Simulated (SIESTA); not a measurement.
# TiRh under changes of volume

One of the cells (15.418 Å³/atom); the others are scaled copies at fixed shape and fractional positions:

```
CELL_PARAMETERS angstrom
3.13583 0.00000 0.00000
0.00000 3.13583 0.00000
0.00000 0.00000 3.13583
ATOMIC_POSITIONS crystal
Rh 0.00000 0.00000 0.00000
Ti 0.50000 0.50000 0.50000
```

The cell comes from a database or a generator and needn't be the stable form of this composition.

```yaml
Program: SIESTA 5.4.2
Functional: PBE
Potentials_or_basis: PseudoDojo 0.4 standard (PBE files)
Basis: DZP (energy shift 0.002 Ry)
Grid_cutoff: 800 Ry
Energy_shift: 0.002 Ry
k_mesh: 9 × 9 × 9
Occupations: fermi-dirac, width 0.05 eV
Spin: no spin polarisation
```

```tsv
volume (Å³/atom)	energy over the lowest point (meV/atom)	pressure (GPa)
14.209	30.39	12.9
14.511	?	?
14.813	0.00	3.6
15.418	1.45	-4.0
15.720	12.01	-7.1
16.023	28.24	-10.0
```

**Question.** What does the run at 14.511 Å³/atom give?

**Answer.** Energy over the lowest point 10.78 meV/atom; pressure 8.0 GPa.

Worked out: A Birch-Murnaghan fit of order 3 (a polynomial in V^(-2/3)) to the other rows has its minimum at 15.08 Å³/atom with B0 = V·E''(V) = 189 GPa and B' = 4.8. It gives 10.75 meV/atom at 14.511 Å³/atom, against the run's 10.78, and -dE/dV = 8.0 GPa, against 8.0.

Energies are extrapolated to zero smearing.

Caveats: semicore shells carry a single zeta, which can move pressures by several GPa and volumes by a few percent; the basis of atomic orbitals isn't converged, which shifts pressures, moduli and gaps.

Run times: 6 timed runs behind this (PBE single point; inputs of 2 atoms) took 99 s to 2 min of wall time each (median 1.8 min), on one thread of Arm Neoverse V1. Launch command: `siesta < TiRh.fdf > TiRh.out 2>&1`. The hosts were shared, so the times are rough.
